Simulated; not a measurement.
# SrBi3 (Pm-3m): equation of state

One table from this session's results is given with a row withheld; the runs are named, their logs left out.

Program: an electronic-structure code. Level of theory: DFT PBE, scalar-relativistic, plane waves, PAW. These are calculated values, not measurements.

## The starting structure

The structure is cubic, space group Pm-3m (No. 221). Conventional cell: a = 5.080 Å, b = 5.080 Å, c = 5.080 Å, α = 90.00°, β = 90.00°, γ = 90.00°. Around Sr (site symmetry m-3m) lie 12 Bi at 3.59 Å. Bi (site symmetry 4/mmm) has 4 Sr at 3.59 Å and 8 Bi at 3.59 Å as nearest neighbours.

As a file:

```xyz
4
Lattice="5.0796 0.0000 0.0000 0.0000 5.0796 0.0000 0.0000 0.0000 5.0796" Properties=species:S:1:pos:R:3 pbc="T T T"
Sr    0.0000    0.0000    0.0000
Bi    2.5398    2.5398    0.0000
Bi    2.5398    0.0000    2.5398
Bi    0.0000    2.5398    2.5398
```

An earlier run at PBE left this cell at 32.766 Å³/atom and 0.00 GPa (8×8×8 mesh).

Volume factors to run: 0.980, 1.020, 0.960, 1.040.

Set-up of the first run:

Contents of input.yaml:

```yaml
crystal:
  lattice:
    - [5.0454859663, 0.0, 0.0]
    - [0.0, 5.0454859663, 0.0]
    - [0.0, 0.0, 5.0454859663]
  atoms:
    - { symbol: Sr, position: [0.0, 0.0, 0.0] }
    - { symbol: Bi, position: [0.5, 0.5, 0.0] }
    - { symbol: Bi, position: [0.5, 0.0, 0.5] }
    - { symbol: Bi, position: [0.0, 0.5, 0.5] }
basis:
  ecutwfc: 420
  ecutrho_ratio: 4
kpoints:
  mp_grid: { grid: [8, 8, 8] }
hamiltonian:
  xc: pbe
scf:
  occupations: { method: gaussian, width: 0.05 }
output:
  forces: true
  stress: true
  eigenvalues: true
```

Launch:

```console
> dft run input.yaml --threads 2 --pin off --max-ram 5120MiB --backend cpu --events-out ev --progress --plain --runs-dir out
```

Among the steps run: Scaling the volume by 0.980; Scaling the volume by 1.020; Volume × 0.960; Volume × 1.040.

One table of the session follows, with a row left open; its other results are not shown here.

It belongs to the step «The fit». 

| volume (Å³/atom) | energy (meV/atom) | pressure (GPa) |
| --- | --- | --- |
| 31.455 | 7.30 | 1.87 |
| 32.111 | 1.74 | 0.88 |
| 32.766 | 0.00 | 0.00 |
| 33.421 | ? | ? |
| 34.077 | 6.38 | -1.50 |

**Question.** Estimate the row for volume (Å³/atom) = 33.421.

Worked estimate for «energy (meV/atom)». A straight line through the neighbours (32.766, 0.00) and (34.077, 6.38) gives 0.00 + (6.38 − 0.00) × (33.421 − 32.766) / (34.077 − 32.766) = 3.19; a parabola fitted to 3 rows on both sides gives 1.54.

**Answer.** energy (meV/atom): 1.67; pressure (GPa): -0.79. In «energy (meV/atom)» the line misses by +1.52 and the parabola by -0.13.

Run times: 5 of the runs behind this (PBE single point; inputs of 4 atoms) needed 4.9 to 43 s of wall time each (median 5.3 s), on 2 threads of AMD EPYC 7R43 (Zen 3). The hosts were shared, and the program was a development build.
